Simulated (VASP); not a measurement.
# BaO (P6_3/mmc) in VASP: notebook, part 2 of 2

VASP 6.6.1. Earlier steps stand in the parts before.

## Step 5: Relaxation of cell and atoms, PBEsol

The input, INCAR:

```
SYSTEM = BaO
PREC = Accurate
ENCUT = 600
EDIFF = 1E-7
ISMEAR = 0
SIGMA = 0.02
LREAL = .False.
LASPH = .True.
NELM = 80
ALGO = Fast
ISIF = 3
LWAVE = .False.
LCHARG = .False.
GGA = PS
IBRION = 2
NSW = 90
EDIFFG = -0.005
```

The input, KPOINTS:

```
Automatic mesh
0
Gamma
  3 3 2
  0 0 0
```

The input, POSCAR:

```
BaO
1.0
    3.8186334600      0.0000000000      0.0000000000
   -1.9093167300      3.3070335900      0.0000000000
    0.0000000000      0.0000000000      6.6541991900
Ba O
2 2
Direct
    0.3333333300      0.6666666700      0.2500000000
    0.6666666700      0.3333333300      0.7500000000
    0.0000000000      0.0000000000      0.5000000000
    0.0000000000      0.0000000000      0.0000000000
```

Potentials or basis: VASP PAW PBE potentials, release 64 (Ba_sv, O).

On the command line:

```console
$ cat potpaw_PBE.64/Ba_sv/POTCAR potpaw_PBE.64/O/POTCAR > POTCAR
$ mpirun -np 1 vasp_std > vasp.out
```

OUTCAR:

```text
SYSTEM = BaO
   PREC = Accurate
   ENCUT = 600
   EDIFF = 1E-7
   ISMEAR = 0
   LREAL = .False.
   LASPH = .True.
   NELM = 80
   ISIF = 3
   GGA = PS
   IBRION = 2
   NSW = 90
   EDIFFG = -0.005

 ion  position               nearest neighbor table
   1  0.333  0.667  0.250-   3 2.76   4 2.76   3 2.76   4 2.76   3 2.76   4 2.76   2 3.99   2 3.99
                             2 3.99   2 3.99   2 3.99   2 3.99
   2  0.667  0.333  0.750-   3 2.76   4 2.76   3 2.76   4 2.76   3 2.76   4 2.76   1 3.99   1 3.99
                             1 3.99   1 3.99   1 3.99   1 3.99
   3  0.000  0.000  0.500-   1 2.76   2 2.76   2 2.76   1 2.76   2 2.76   1 2.76
   4  0.000  0.000  0.000-   1 2.76   2 2.76   2 2.76   1 2.76   2 2.76   1 2.76

  LATTYP: Found a hexagonal cell.
 ALAT       =     3.8186334600
 C/A-ratio  =     1.7425603320

  Lattice vectors:

 A1 = (   3.8186334600,   0.0000000000,   0.0000000000)
 A2 = (  -1.9093167300,   3.3070335900,   0.0000000000)
 A3 = (   0.0000000000,   0.0000000000,   6.6541991900)

Analysis of symmetry for initial positions (statically):
=====================================================================
 Subroutine PRICEL returns:
 Original cell was already a primitive cell.

 Routine SETGRP: Setting up the symmetry group for a
 hexagonal supercell.

 Subroutine GETGRP returns: Found 24 space group operations
 (whereof 12 operations were pure point group operations)
 out of a pool of 24 trial point group operations.

The static configuration has the point symmetry D_3d.
 The point group associated with its full space group is D_6h.

Analysis of symmetry for dynamics (positions and initial velocities):
=====================================================================
 Subroutine PRICEL returns:
 Original cell was already a primitive cell.

 Routine SETGRP: Setting up the symmetry group for a
 hexagonal supercell.

 Subroutine GETGRP returns: Found 24 space group operations
 (whereof 12 operations were pure point group operations)
 out of a pool of 24 trial point group operations.

The dynamic configuration has the point symmetry D_3d.
 The point group associated with its full space group is D_6h.

 Subroutine INISYM returns: Found 24 space group operations
 (whereof 12 operations are pure point group operations),
 and found     1 'primitive' translations

----------------------------------------------------------------------------------------

                                     Primitive cell

  volume of cell :      84.0316

  direct lattice vectors                    reciprocal lattice vectors
     3.818633460  0.000000000  0.000000000     0.261873786  0.151192900  0.000000000
    -1.909316730  3.307033590  0.000000000     0.000000000  0.302385801  0.000000000
     0.000000000  0.000000000  6.654199190     0.000000000  0.000000000  0.150281044

  length of vectors
     3.818633460  3.818633465  6.654199190     0.302385801  0.302385801  0.150281044

  position of ions in fractional coordinates (direct lattice)
     0.333333330  0.666666670  0.250000000
     0.666666670  0.333333330  0.750000000
     0.000000000  0.000000000  0.500000000
     0.000000000  0.000000000  0.000000000

  ion indices of the primitive-cell ions
   primitive index   ion index
                 1           1
                 2           2
                 3           3
                 4           4

----------------------------------------------------------------------------------------

 KPOINTS: Automatic mesh

Automatic generation of k-mesh.
 Grid dimensions read from file:
 generate k-points for:    3    3    2

 Generating k-lattice:

  Cartesian coordinates                     Fractional coordinates (reciprocal lattice)
     0.087291262  0.050397633  0.000000000     0.333333333 -0.000000000  0.000000000
     0.000000000  0.100795267  0.000000000     0.000000000  0.333333333  0.000000000
     0.000000000  0.000000000  0.075140522     0.000000000  0.000000000  0.500000000

  Length of vectors
     0.100795267  0.100795267  0.075140522

  Shift w.r.t. Gamma in fractional coordinates (k-lattice)
     0.000000000  0.000000000  0.000000000

 Subroutine IBZKPT returns following result:
 ===========================================

 Found      6 irreducible k-points:

 Following reciprocal coordinates:
            Coordinates               Weight
  0.000000  0.000000  0.000000      1.000000
  0.333333 -0.000000  0.000000      6.000000
  0.333333  0.333333  0.000000      2.000000
  0.000000  0.000000  0.500000      1.000000
  0.333333 -0.000000  0.500000      6.000000
  0.333333  0.333333  0.500000      2.000000
   k-points           NKPTS =      6   k-points in BZ     NKDIM =      6   number of bands    NBANDS=     20
   number of dos      NEDOS =    301   number of ions     NIONS =      4
   total plane-waves  NPLWV =  55296
   dimension x,y,z NGX =    32 NGY =   32 NGZ =   54
   dimension x,y,z NGXF=    64 NGYF=   64 NGZF=  108
   ions per type =               2   2
   NGX,Y,Z   is equivalent  to a cutoff of  13.93, 13.93, 13.49 a.u.
   NGXF,Y,Z  is equivalent  to a cutoff of  27.86, 27.86, 26.98 a.u.
 SYSTEM =  BaO
   PREC   = accura    normal or accurate (medium, high low for compatibility)
   ISTART =      0    job   : 0-new  1-cont  2-samecut
   ICHARG =      2    charge: 1-file 2-atom 10-const
   ISPIN  =      1    spin polarized calculation?
   LNONCOLLINEAR =      F non collinear calculations
   LSORBIT =      F    spin-orbit coupling
   LASPH  =      T    aspherical Exc in radial PAW
   ENCUT  =  600.0 eV  44.10 Ry    6.64 a.u.   7.63  7.63 13.29*2*pi/ulx,y,z
   NELM   =     80;   NELMIN=  2; NELMDL= -5     # of ELM steps
   EDIFF  = 0.1E-06   stopping-criterion for ELM
   LREAL  =      F    real-space projection
   EDIFFG = -.5E-02   stopping-criterion for IOM
   NSW    =     90    number of steps for IOM
   IBRION =      2    ionic relax: 0-MD 1-quasi-New 2-CG
   NFREE  =      1    steps in history (QN), initial steepest desc. (CG)
   ISIF   =      3    stress and relaxation
   ISYM   =      2    0-nonsym 1-usesym 2-fastsym
   POTIM  = 0.5000    time-step for ionic-motion
   TEBEG  =    0.0;   TEEND  =   0.0 temperature during run
   PSTRESS=    0.0 pullay stress
   NELECT =      32.0000    total number of electrons
   NUPDOWN=      -1.0000    fix difference up-down
   EMIN   =  10.00;   EMAX   =-10.00  energy-range for DOS
   EFERMI =   0.00;   METHOD = LEGACY
   ISMEAR =     0;   SIGMA  =   0.02  broadening in eV -4-tet -1-fermi 0-gaus
   EFERMI_NEDOS =   21; number of points for ismear=-14 and -15
   IALGO  =     68    algorithm
   IMIX   =      4    mixing-type and parameters
     AMIX     =   0.40;   BMIX     =  1.00
     AMIX_MAG =   1.60;   BMIX_MAG =  1.00
  volume/ion in A,a.u.               =      21.01       141.77
  Fermi-wavevector in a.u.,A,eV,Ry     =   1.186617  2.242382 19.157830  1.408061
  Thomas-Fermi vector in A             =   2.322786
   LORBIT       =      0    0 simple, 1 ext, 2 COOP (PROOUT), +10 PAW based schemes
   GGA     = PS    functional components
   LHFCALC =     F    Hartree Fock is set to
   AEXX    =    0.0000 exact exchange contribution
   IVDW    =     0    specifies the selected vdW correction
   LEPSILON=     F    determine dielectric tensor
   LRPA    =     F    only Hartree local field effects (RPA)
 conjugate gradient relaxation of ions
 non-spin polarized calculation
 RMM-DIIS sequential band-by-band and
 Gauss-broadening in eV      SIGMA  =   0.02
  energy-cutoff  :      600.00
  volume of cell :       84.03
 maximum number of plane-waves:      2834
 NGX is ok and might be reduce to    30
   NGX = 15   NGY = 15   NGZ = 27

--------------------------------------- Ionic step        1  -------------------------------------------

 number of electron      31.9999998 magnetization

 Free energy of the ion-electron system (eV)
  ---------------------------------------------------
  ext. energy  EPLUGINS =         0.00000000
  ---------------------------------------------------
  free energy    TOTEN  =       -24.76314091 eV

  energy without entropy =      -24.76314091  energy(sigma->0) =      -24.76314091

 E-fermi :   1.9487     XC(G=0):  -9.9118

 val. band max:        1.8596200146   @ k =   0.0000   0.0000   0.0000
 cond. band min:       4.4321409826   @ k =   0.3333  -0.0000   0.0000
 fundamental gap:      2.5725209680
 Fermi energy:         1.9487432693

 k-point     1 :       0.0000    0.0000    0.0000
  band No.  band energies     occupation
      1     -24.1229      2.00000
      2     -23.9012      2.00000
      3     -13.9062      2.00000
      4     -13.1624      2.00000
      5      -8.6408      2.00000
      6      -8.6218      2.00000
[... 12 lines left out ...]
     19       5.8967      0.00000
[... 263 lines left out ...]
  energy  without entropy=      -24.7836450087  energy(sigma->0) =      -24.78364501

--------------------------------------- Ionic step        5  -------------------------------------------

 number of electron      32.0000002 magnetization

 Free energy of the ion-electron system (eV)
  ---------------------------------------------------
  ext. energy  EPLUGINS =         0.00000000
  ---------------------------------------------------
  free energy    TOTEN  =       -24.78366298 eV

  energy without entropy =      -24.78366298  energy(sigma->0) =      -24.78366298

 E-fermi :   2.1119     XC(G=0): -10.0721

 val. band max:        2.0144280666   @ k =   0.0000   0.0000   0.0000
 cond. band min:       4.6200481638   @ k =   0.3333  -0.0000   0.0000
 fundamental gap:      2.6056200972
 Fermi energy:         2.1118517005

 k-point     1 :       0.0000    0.0000    0.0000
  band No.  band energies     occupation
      1     -23.9048      2.00000
      2     -23.6509      2.00000
      3     -13.8755      2.00000
      4     -13.0373      2.00000
      5      -8.3672      2.00000
      6      -8.3193      2.00000
[... 12 lines left out ...]
     19       6.0633      0.00000
[... 145 lines left out ...]
  FREE ENERGIE OF THE ION-ELECTRON SYSTEM (eV)
  ---------------------------------------------------
  free  energy   TOTEN  =       -24.7836629821 eV

  energy  without entropy=      -24.7836629821  energy(sigma->0) =      -24.78366298

 reached required accuracy - stopping structural energy minimisation
```

OSZICAR:

```text
N       E                     dE             d eps       ncg     rms          rms(c)
DAV:   1     0.238662255224E+03    0.23866E+03   -0.16698E+04   240   0.164E+03
DAV:   2    -0.169816840888E+02   -0.25564E+03   -0.24600E+03   396   0.304E+02
DAV:   3    -0.292761555785E+02   -0.12294E+02   -0.12212E+02   304   0.711E+01
[... 67 lines left out ...]
RMM:   2    -0.247836785902E+02    0.35880E-04   -0.72966E-05   252   0.563E-02    0.264E-02
RMM:   3    -0.247836626225E+02    0.15968E-04   -0.33245E-05   264   0.355E-02    0.494E-03
RMM:   4    -0.247836627594E+02   -0.13691E-06   -0.65673E-06   275   0.144E-02    0.229E-03
RMM:   5    -0.247836629680E+02   -0.20864E-06   -0.78768E-07   218   0.457E-03    0.702E-04
RMM:   6    -0.247836629821E+02   -0.14022E-07   -0.27698E-07   162   0.225E-03
   5 F= -.24783663E+02 E0= -.24783663E+02  d E =-.243657E-03
```

CONTCAR:

```text
BaO
   1.00000000000000
     3.7711250890031729    0.0000000000000000   -0.0000000000000000
    -1.8855625445015864    3.2658901336046240   -0.0000000000000000
     0.0000000000000000    0.0000000000000000    6.5983218762110498
  Ba              O
     2     2
Direct
     0.3333333300000021    0.6666666699999979    0.2500000000000000
     0.6666666699999979    0.3333333300000021    0.7500000000000000
     0.0000000000000000    0.0000000000000000    0.5000000000000000
     0.0000000000000000    0.0000000000000000    0.0000000000000000

  0.00000000E+00  0.00000000E+00  0.00000000E+00
  0.00000000E+00  0.00000000E+00  0.00000000E+00
  0.00000000E+00  0.00000000E+00  0.00000000E+00
  0.00000000E+00  0.00000000E+00  0.00000000E+00
```

Wall time 73 s (1 thread of Intel Xeon Platinum 8259CL at 2.50GHz (Skylake/Cascade Lake), shared host); peak memory 0.24 GiB.

What came out:

| Quantity | Value |
| --- | --- |
| Free energy | -24.7837 eV |
| Relaxed volume | 20.32 Å³/atom |
| Relaxed cell | a = 3.771 Å, b = 3.771 Å, c = 6.598 Å, α = 90.00°, β = 90.00°, γ = 120.00° |
| Space group after relaxing (to 0.05 Å) | P6_3/mmc (No. 194) |
| Energy gained by relaxing | 5.1 meV/atom |
| Ionic steps | 5 |
| Pressure after relaxing | 0.0 GPa |
| Band gap on the k mesh | 2.61 eV, indirect (least direct gap 2.75 eV) |

The path:
| step | energy change (eV) | largest force (eV/Å) | pressure (GPa) | volume (Å³) |
| --- | --- | --- | --- | --- |
| 1 | 0.0000 | 0.0000 | -2.30 | 84.03 |
| 2 | -0.0180 | 0.0000 | 0.83 | 80.41 |
| 3 | -0.0203 | 0.0000 | 0.00 | 81.29 |
| 4 | -0.0205 | 0.0000 | 0.00 | 81.27 |
| 5 | -0.0205 | 0.0000 | 0.00 | 81.27 |

Final structure:
```cif
data_structure
_symmetry_space_group_name_H-M 'P 1'
_symmetry_Int_Tables_number 1
_cell_length_a 3.7711
_cell_length_b 3.7711
_cell_length_c 6.5983
_cell_angle_alpha 90.000
_cell_angle_beta 90.000
_cell_angle_gamma 120.000
_cell_volume 81.27
loop_
_atom_site_label
_atom_site_type_symbol
_atom_site_fract_x
_atom_site_fract_y
_atom_site_fract_z
_atom_site_occupancy
Ba1 Ba 0.33333 0.66667 0.25000 1
Ba2 Ba 0.66667 0.33333 0.75000 1
O1 O 0.00000 0.00000 0.50000 1
O2 O 0.00000 0.00000 0.00000 1
```

Levels at points of the mesh, in eV from the valence-band top:
| k point | band 13 | band 14 | band 15 | band 16 | band 17 | band 18 | band 19 | band 20 |
| --- | --- | --- | --- | --- | --- | --- | --- | --- |
| (0.00, 0.00, 0.00) | -1.04 | -0.91 | -0.91 | 0.00 | 3.18 | 3.94 | 4.05 | 5.16 |
| (0.00, 0.00, 0.50) | -1.01 | -1.01 | -1.01 | -1.01 | 4.06 | 4.06 | 5.62 | 5.62 |

Caveat: the k mesh is coarse (spacing up to 0.63 Å⁻¹), so the values aren't converged; the PAW data sets were made with another functional, which shifts forces and pressure a little; spin-orbit coupling is left out, which moves the levels of the heavy elements; an odd mesh through Γ misses points on the zone boundary, where band edges often lie.

## Step 6: Single point, PBEsol

The input, INCAR:

```
PREC = Accurate
ENCUT = 520
EDIFF = 1E-7
ISMEAR = 0
SIGMA = 0.02
LREAL = False
LASPH = True
NELM = 80
ALGO = Fast
ISIF = 2
LWAVE = False
LCHARG = False
GGA = PS
```

The input, KPOINTS:

```
regular mesh
0
Gamma
  9 9 4
```

POSCAR is that of step 5.

Potentials or basis: VASP PAW PBE potentials, release 64 (Ba_sv, O).

On the command line:

```console
$ cat potpaw_PBE.64/Ba_sv/POTCAR potpaw_PBE.64/O/POTCAR > POTCAR
$ mpirun -np 1 vasp_std > vasp.out
```

OUTCAR:

```text
PREC = Accurate
   ENCUT = 520
   EDIFF = 1E-7
   ISMEAR = 0
   LREAL = False
   LASPH = True
   NELM = 80
   ISIF = 2
   GGA = PS

 ion  position               nearest neighbor table
   1  0.333  0.667  0.250-   3 2.76   4 2.76   3 2.76   4 2.76   3 2.76   4 2.76   2 3.99   2 3.99
                             2 3.99   2 3.99   2 3.99   2 3.99
   2  0.667  0.333  0.750-   3 2.76   4 2.76   3 2.76   4 2.76   3 2.76   4 2.76   1 3.99   1 3.99
                             1 3.99   1 3.99   1 3.99   1 3.99
   3  0.000  0.000  0.500-   1 2.76   2 2.76   2 2.76   1 2.76   2 2.76   1 2.76
[... 760 lines left out ...]
  -------------------------------------------------------------------------------------
  Total       -1.0039182     -1.0039182     -1.2020214      0.0000000      0.0000000      0.0000000
  in kB      -19.1410850    -19.1410850    -22.9181949      0.0000000      0.0000000      0.0000000
  external PRESSURE =     -20.4001216 kB  Pullay stress =       0.0000000 kB

 VOLUME and BASIS-vectors are now :
 -----------------------------------------------------------------------------
  energy-cutoff  :      520.00
  volume of cell :       84.03
      direct lattice vectors                 reciprocal lattice vectors
     3.818633460  0.000000000  0.000000000     0.261873786  0.151192900  0.000000000
    -1.909316730  3.307033590  0.000000000     0.000000000  0.302385801  0.000000000
     0.000000000  0.000000000  6.654199190     0.000000000  0.000000000  0.150281044

 POSITION                                       TOTAL-FORCE (eV/Angst)
 -----------------------------------------------------------------------------------
     -0.00000      2.20469      1.66355        -0.000000      0.000000      0.000000
      1.90932      1.10234      4.99065         0.000000     -0.000000      0.000000
      0.00000      0.00000      3.32710        -0.000000      0.000000      0.000000
      0.00000      0.00000      0.00000         0.000000      0.000000      0.000000
 -----------------------------------------------------------------------------------
    total drift:                               -0.000010      0.000006      0.000000

  FREE ENERGIE OF THE ION-ELECTRON SYSTEM (eV)
  ---------------------------------------------------
  free  energy   TOTEN  =       -24.7506121957 eV

  energy  without entropy=      -24.7506121957  energy(sigma->0) =      -24.75061220
```

Run time: 78 s. Hardware: 1 thread of Intel Xeon Platinum 8259CL at 2.50GHz (Skylake/Cascade Lake), shared host; peak memory 0.22 GiB.

What came out:

```
Free energy            : -24.7506 eV
Pressure               : -2.0 GPa
Band gap on the k mesh : 2.34 eV, indirect (least direct gap 2.42 eV)
```

Stress tensor (GPa, compression positive):
```
-1.91  0.00  0.00
 0.00 -1.91  0.00
 0.00  0.00 -2.29
```

Caveat: the PAW data sets were made with another functional, which shifts forces and pressure a little; spin-orbit coupling is left out, which moves the levels of the heavy elements; an odd mesh through Γ misses points on the zone boundary, where band edges often lie. Expect the measured gap to be larger: semilocal functionals such as PBEsol lack the derivative discontinuity.

## Step 7: The runs side by side

```csv
task,level,cell,k mesh,cutoff (eV),mesh quality,gap on the mesh (eV),pressure (GPa),relaxed volume (Å³/atom)
relaxation of cell and atoms,PBE,relaxed,9 × 9 × 4,600,not flagged,2.41,0.0,21.41
relaxation of cell and atoms,PBE+D3(BJ),relaxed,9 × 9 × 4,600,not flagged,2.42,0.0,20.85
relaxation of cell and atoms,PBEsol,relaxed,3 × 3 × 2,600,coarse,2.61,0.0,20.32
single point,PBEsol,as given,9 × 9 × 4,520,not flagged,2.34,-2.0,-
```

Alike in all rows: potentials or basis VASP PAW PBE potentials, release 64 (Ba_sv, O); no spin polarisation; smearing gaussian 0.02 eV.

Caveats: some runs use coarse meshes; spin-orbit coupling is left out, which moves the levels of the heavy elements; an odd mesh through Γ misses points on the zone boundary, where band edges often lie; the PAW data sets were made with another functional, which shifts forces and pressure a little (some runs).

Absolute energies hang on the potentials; compare differences alone.
